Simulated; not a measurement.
# MnPd: what changed settings do, part 2 of 2

Aim: change settings of a sound input for MnPd at random, sound and unsound, see how each run ends, and step back from each failure until it runs.

DFT PBE, scalar-relativistic, plane waves, PAW for the reference; the trials change it, as their inputs show. The steps go on from the part before.

These settings were drawn at random to show what each does; none of the numbers is a converged property of the crystal.

The input of step 2, to which the differences refer:

```yaml
crystal:
  lattice:
    - [3.11012508, 0.0, 0.0]
    - [0.0, 3.11012508, 0.0]
    - [0.0, 0.0, 3.11012508]
  atoms:
    - { symbol: Mn, position: [0.0, 0.0, 0.0], spin: 4.0 }
    - { symbol: Pd, position: [0.5, 0.5, 0.5], spin: 1.0 }
basis:
  ecutwfc: 420
kpoints:
  mp_grid: { grid: [6, 6, 6] }
hamiltonian:
  xc: pbe
scf:
  occupations: { method: gaussian, width: 0.1 }
  lower_state_search: "off"
output:
  forces: true
  stress: true
  eigenvalues: true
  populations: true
magnetization:
  spin_polarized: true
```

## (5) Trial 3

The input, input.yaml:

```yaml
crystal:
  lattice:
    - [3.11012508, 0.0, 0.0]
    - [0.0, 3.11012508, 0.0]
    - [0.0, 0.0, 3.11012508]
  atoms:
    - { symbol: Mn, position: [0.0, 0.0, 0.0], spin: 4.33 }
    - { symbol: Pd, position: [0.5, 0.5, 0.5], spin: 0.37 }
basis:
  ecutwfc: 280
kpoints:
  mp_grid: { grid: [6, 6, 6] }
  band_path: { path: [[0, 0, 0], [0.5, 0, 0], [0.5, 0.5, 0.5]], npoints: 4 }
hamiltonian:
  xc: pbe
scf:
  occupations: { method: methfessel_paxton, width: 0.087 }
  lower_state_search: "off"
output:
  forces: true
  stress: true
  eigenvalues: true
  populations: true
magnetization:
  spin_polarized: true
```

Run with:

```console
$ dft run input.yaml --threads 1 --pin off --max-ram 1331MiB --backend cpu --events-out ev --progress --plain --runs-dir out
```

Standard output:

```text
Warning: basis.ecutwfc = 280 eV is below the records' recommended 420 eV, and the density's cutoff is lower with it unless basis.ecutrho_ratio is high enough to keep the records' density cutoff: compare with a run at a higher cutoff
Warning: RAYON_NUM_THREADS=1 ignored (pool sized by the plan → 1); use --threads N
Engine: dft, x86_64-unknown-linux-gnu
Pseudopotentials: kind: paw
Pseudopotential: Mn, paw, valence charge 15, recommended cutoff 420 eV (normal), Mn.paw
Pseudopotential: Pd, paw, valence charge 18, recommended cutoff 420 eV (normal), Pd.paw
Functional definition: PBE
  parameter kappa = 0.804
  parameter beta = 0.06672455060314922
  exchange = pbe_x(kappa = kappa, mu = beta*pi^2/3)
  correlation = pbe_c(beta = beta)
Crystal: 2 atoms, lattice volume = 30.084 Å³
Basis set: ecut = 280 eV, 341 PW (Γ), exchange–correlation on 36×36×36 points (8 copies of the dense FFT grid, shifted against one another)
Bands: 23, of which v1, the nominal top of the filled ones, is band 17 counted from 1 (16 counted from 0)
Symmetry: 48 space group operations
Space group: Pm-3m (ITA 221), of the structure as read, at distance tolerance 3.1e-5 Å
Magnetic group: BNS 221.92 (UNI 1594), of the structure as read, at distance tolerance 3.1e-5 Å
k-points: 20 of 216
Non-local potential: Mn, projectors of the file, l = 0: 3, l = 1: 2, l = 2: 3, l = 3: 1
Non-local potential: Pd, projectors of the file, l = 0: 2, l = 1: 2, l = 2: 2, l = 3: 1
PAW form: soft (Blöchl's): semilocal exchange-correlation on the pseudo side does not see the compensation charge
PAW one-centre angular grid: Mn, 590 points (default); XC on 64 Gauss nodes
PAW one-centre angular grid: Pd, 590 points (default); XC on 64 Gauss nodes
Initial density: superposition of atomic densities (chi_scale 0.1, normalization cell)
Starting moments: Σ|m| = 4.7 μB on 2 of 2 sites
Initial wavefunctions: pseudopotential atomic-orbital guess
Functional: x = pbe(κ = 0.804, μ = 0.2195149727645171), c = pbe(β = 0.06672455060314922)
SCF iter   1: F=—  HF=-10876.672456 eV  |F-HF|=—  |Δ(HF+E_count)|=         —  Δρ=3.16e-1 (↑1.54e-1 ↓3.16e-1)  dr2=8.54e1  dr2_m=3.74e0  M=3.103 μB ∫|m|=3.105 μB  β_m=0.30  ethr=3.10e-3  ⟨swp⟩=4.3  Hψ=3348  notcnv=0
preconditioner: auto → none  [metal: Δε(μ)=0.016 eV  Ē_g=8.372 eV  σ=0.087 eV  W_gap=0.15  n_scr=6 (ndim 8)  ℏωp=27.9 eV  f_vac=0.000  D(μ)=5.86/eV (n_scr^D=92)  sad-step TF]
SCF iter   2: F=—  HF=-10872.125234 eV  |F-HF|=—  |Δ(HF+E_count)|=    4.55e0  S|Δr|=    0.00e0  Δρ=1.10e-1 (↑1.10e-1 ↓8.15e-2)  dr2=8.54e0  dr2_m=2.03e-1  M=4.009 μB ∫|m|=4.023 μB  β_m=0.30  ethr=3.10e-3  ⟨swp⟩=3.0  Hψ=2304  notcnv=0  defer=33
SCF iter   3: F=—  HF=-10870.982555 eV  |F-HF|=—  |Δ(HF+E_count)|=    1.14e0  S|Δr|=    0.00e0  Δρ=4.23e-2 (↑2.26e-2 ↓4.23e-2)  dr2=4.16e-1  dr2_m=1.88e-1  M=4.288 μB ∫|m|=4.321 μB  β_m=0.30  ethr=3.10e-3  ⟨swp⟩=2.2  Hψ=1920  notcnv=0  defer=44
SCF iter   4: F=—  HF=-10871.020966 eV  |F-HF|=—  |Δ(HF+E_count)|=   3.84e-2  S|Δr|=    0.00e0  Δρ=2.68e-2 (↑1.88e-2 ↓2.68e-2)  dr2=6.35e-2  dr2_m=1.22e-1  M=4.339 μB ∫|m|=4.381 μB  β_m=0.30  ethr=1.26e-3  ⟨swp⟩=2.0  Hψ=1368  notcnv=0  defer=45
SCF iter   5: F=—  HF=-10871.071472 eV  |F-HF|=—  |Δ(HF+E_count)|=   5.05e-2  S|Δr|=    0.00e0  Δρ=1.89e-2 (↑1.89e-2 ↓1.59e-2)  dr2=1.25e-2  dr2_m=8.11e-2  M=4.359 μB ∫|m|=4.413 μB  β_m=0.30  ethr=1.93e-4  ⟨swp⟩=2.0  Hψ=1669  notcnv=0  defer=45
SCF iter   6: F=—  HF=-10871.097335 eV  |F-HF|=—  |Δ(HF+E_count)|=   2.59e-2  S|Δr|=    0.00e0  Δρ=1.44e-2 (↑1.30e-2 ↓1.44e-2)  dr2=8.72e-3  dr2_m=5.05e-2  M=4.359 μB ∫|m|=4.421 μB  β_m=0.30  ethr=3.78e-5  ⟨swp⟩=2.1  Hψ=1330  notcnv=0  defer=45
SCF iter   7: F=—  HF=-10871.109730 eV  |F-HF|=—  |Δ(HF+E_count)|=   1.24e-2  S|Δr|=    0.00e0  Δρ=1.11e-2 (↑9.07e-3 ↓1.11e-2)  dr2=3.31e-3  dr2_m=2.78e-2  M=4.366 μB ∫|m|=4.434 μB  β_m=0.30  ethr=2.64e-5  ⟨swp⟩=1.4  Hψ=1021  notcnv=0  defer=45
Mixer restart at iter 7: flushing history
spin-set hold released at iteration 7 (site moments contracting): the magnetisation degrees of freedom join the quasi-Newton model from the next iteration; the mixer history was flushed
SCF iter   8: F=—  HF=-10871.117466 eV  |F-HF|=—  |Δ(HF+E_count)|=   7.74e-3  S|Δr|=    0.00e0  Δρ=9.25e-3 (↑9.25e-3 ↓6.56e-3)  dr2=5.84e-3  dr2_m=1.66e-2  M=4.373 μB ∫|m|=4.446 μB  β_m=0.56  ethr=1.00e-5  ⟨swp⟩=2.0  Hψ=1324  notcnv=0  defer=45
SCF iter   9: F=—  HF=-10871.132606 eV  |F-HF|=—  |Δ(HF+E_count)|=   1.51e-2  S|Δr|=    0.00e0  Δρ=1.05e-2 (↑3.92e-3 ↓1.05e-2)  dr2=7.29e-2  dr2_m=4.70e-3  M=4.364 μB ∫|m|=4.447 μB  β_m=0.32  ethr=1.00e-5  ⟨swp⟩=2.0  Hψ=1778  notcnv=0  defer=44  recentre
SCF iter  10: F=—  HF=-10871.124935 eV  |F-HF|=—  |Δ(HF+E_count)|=   7.67e-3  S|Δr|=    0.00e0  Δρ=3.32e-3 (↑2.99e-3 ↓3.32e-3)  dr2=2.24e-4  dr2_m=2.72e-3  M=4.376 μB ∫|m|=4.459 μB  β_m=0.67  ethr=1.00e-5  ⟨swp⟩=2.3  Hψ=1737  notcnv=0  defer=44
SCF iter  11: F=—  HF=-10871.126466 eV  |F-HF|=—  |Δ(HF+E_count)|=   1.53e-3  S|Δr|=    0.00e0  Δρ=6.12e-4 (↑4.69e-4 ↓6.12e-4)  dr2=4.13e-4  dr2_m=4.83e-6  M=4.381 μB ∫|m|=4.472 μB  β_m=0.53  ethr=6.78e-7  ⟨swp⟩=2.1  Hψ=1564  notcnv=0  defer=44
SCF iter  12: F=—  HF=-10871.126396 eV  |F-HF|=—  |Δ(HF+E_count)|=   6.98e-5  S|Δr|=    0.00e0  Δρ=1.90e-4 (↑1.90e-4 ↓6.35e-5)  dr2=8.59e-6  dr2_m=2.80e-6  M=4.379 μB ∫|m|=4.471 μB  β_m=0.56  ethr=6.78e-7  ⟨swp⟩=2.0  Hψ=1220  notcnv=0  defer=44
SCF iter  13: F=—  HF=-10871.126386 eV  |F-HF|=—  |Δ(HF+E_count)|=   9.59e-6  S|Δr|=    0.00e0  Δρ=3.03e-5 (↑1.90e-5 ↓3.03e-5)  dr2=1.74e-7  dr2_m=1.34e-7  M=4.379 μB ∫|m|=4.471 μB  β_m=0.71  ethr=2.60e-8  ⟨swp⟩=2.2  Hψ=1298  notcnv=0  defer=44
SCF iter  14: F=-10871.126387 eV  HF=-10871.126387 eV  |F-HF|=1.37e-8  |Δ(HF+E_count)|=   6.34e-8  S|Δr|=    0.00e0  Δρ=1.02e-5 (↑1.02e-5 ↓9.31e-6)  dr2=5.94e-10  dr2_m=2.54e-8  M=4.379 μB ∫|m|=4.471 μB  ethr=3.03e-10  ⟨swp⟩=6.0  Hψ=3232  notcnv=0
SCF 1 converged in 14 iterations: F = -10871.126387 eV  dr2 = 5.94e-10
NSCF: frozen V_eff on 9 k-points
this state was not tested for a lower state beside it, because cold or Methfessel-Paxton smearing, or corrected tetrahedra, fill the levels in a way that the test cannot read (fill_not_monotonic; see scf.lower_state_search)
SCF converged after 14 iterations
Magnetization: 4.3789 μB (18.6894 up, 14.3106 down)
Absolute magnetization: 4.4708 μB (∫|ρ↑−ρ↓|, with the PAW one-centre terms)
Spin contamination: 0.1260 ħ² per cell (⟨S²⟩ above its minimum at these occupations)
Per-site moments (μB) at R_I (Å): [(3.9368128131507576, 1.1110470228936828), (0.3266566519602994, 1.1110470228936828)]
Free energy (F): -10871.126387 eV
Harris-Foulkes:  -10871.126387 eV  (|F-HF|=1.37e-8)
Internal energy: -10871.124990 eV  (E = F + TS)
E sigma→0 (E₀):  -10871.126037 eV
Entropy (-TS):   -0.001397 eV (-0.698 meV/atom)
Fermi energy:    17.083768 eV
--- Per-component energies (eV) ---
  E_band       = -401.817316
  E_kinetic    = 821.172103
  E_local      = -3729.387358  (includes V_loc(G=0)·N_el)
  E_nonlocal   = 464.532353
  E_hartree    = 1520.850465
  E_xc         = -282.272250
  E_vxc        = -356.883865  (∫ρ·V_xc dr)
  E_paw        = -5057.576798  (= ΣΔE_a)
  E_vpaw       = -642.953171  (= ΣTr[D̂ρ^β])
  E_aug_tail   = 0.002549  (compensation charges beyond the density's cutoff)
  E_ewald      = -4608.446054
  E_smearing   = -0.001397  (= −TS)
  E_closure    = 0.000000  (closes the sum)
  Σ components = -10871.126387   (vs F -10871.126387, Δ=0.00e0)
--- Forces (eV/Å), atoms counted from 1 ---
  atom   1  Mn    -0.00000000    -0.00000000    -0.00000000
  atom   2  Pd     0.00000000     0.00000000     0.00000000
  max |Σ_I F_I| component: 3.94e-30 eV/Å
--- Stress (GPa, compression-positive) ---
        2.654359       0.000000       0.000000
        0.000000       2.654359       0.000000
        0.000000       0.000000       2.654359
  P = ⅓ Tr σ = 2.6544 GPa (26.544 kbar)
--- Band table (eV; the first three rows and the last of 40) ---
  k-point 0 ↑: bands = ["-67.7420", "-64.1348", "-33.4172", "-33.4172", "-33.4172", "-32.8124", "-32.8124", "-32.8124", "9.2655", "11.8875", "11.8875", "13.9748", "13.9748", "13.9748", "15.4123", "15.4123", "16.4268", "16.4268", "16.4268", "24.9293", "24.9293", "24.9293", "31.3473"]
  k-point 1 ↑: bands = ["-67.7406", "-64.1341", "-33.4111", "-33.4027", "-33.4027", "-32.8164", "-32.8075", "-32.8075", "9.7591", "12.0990", "12.1792", "13.9985", "13.9985", "14.1735", "15.2140", "15.5559", "16.0335", "16.0335", "16.2662", "22.5808", "25.9375", "25.9375", "31.2004"]
  k-point 2 ↑: bands = ["-67.7390", "-64.1333", "-33.4364", "-33.3910", "-33.3910", "-32.8496", "-32.8185", "-32.8185", "11.0534", "12.6521", "12.6670", "14.0436", "14.0436", "14.5594", "14.5836", "15.2130", "15.2130", "15.8119", "15.8218", "19.1411", "28.4163", "28.4163", "30.8489"]
  k-point 19 ↓: bands = ["-67.4375", "-59.8330", "-33.1370", "-33.1370", "-33.1370", "-28.6467", "-28.6467", "-28.6467", "13.0716", "13.0716", "13.0716", "16.0334", "16.0334", "16.4661", "16.4661", "16.4661", "19.7762", "19.7762", "25.5145", "25.5302", "25.5302", "25.5302", "25.7808"]
--- Löwdin populations: 2 sites ---
  site symbol       q [e]    m [muB]
     0     Mn     14.9427     4.1441
     1     Pd     17.4389     0.3237
  spilling = 0.018739 (of n_electrons = 33.000000)
```

Run time: 4.9 s. Hardware: 1 thread of an x86-64 CPU, shared host; peak memory 0.29 GiB.

The run converges in 14 SCF iterations on 20 irreducible k-points: energy 427 meV per atom above the reference, pressure 2.65 GPa, no gap on the mesh, cell moment 4.38 μB. It warns that the cutoff lies under the recommended one; that the state wasn't tested for a lower one.

## (6) The trials side by side

The summary covers parts 1 to 2.

| trial | keys drawn | first outcome | set back | last run, energy against the reference (per atom) | its CPU time |
| --- | --- | --- | --- | --- | --- |
| 1 | the Hubbard term, the k-points, the occupations | converged | none | n/a | 4.4 s |
| 2 | the SCF limits, the functional | converged | none | n/a | 6 s |
| 3 | the wavefunction cutoff, the occupations, the search for lower states, the task | converged | none | 427 meV | 4.8 s |

Of the 3 drawn inputs in this table 3 converged at once. Energies (at zero smearing) are compared only where functional, U, dispersion, potentials, charge, fields and number of atoms are the reference's. These settings were drawn at random to show what each does; none of the numbers is a converged property of the crystal.
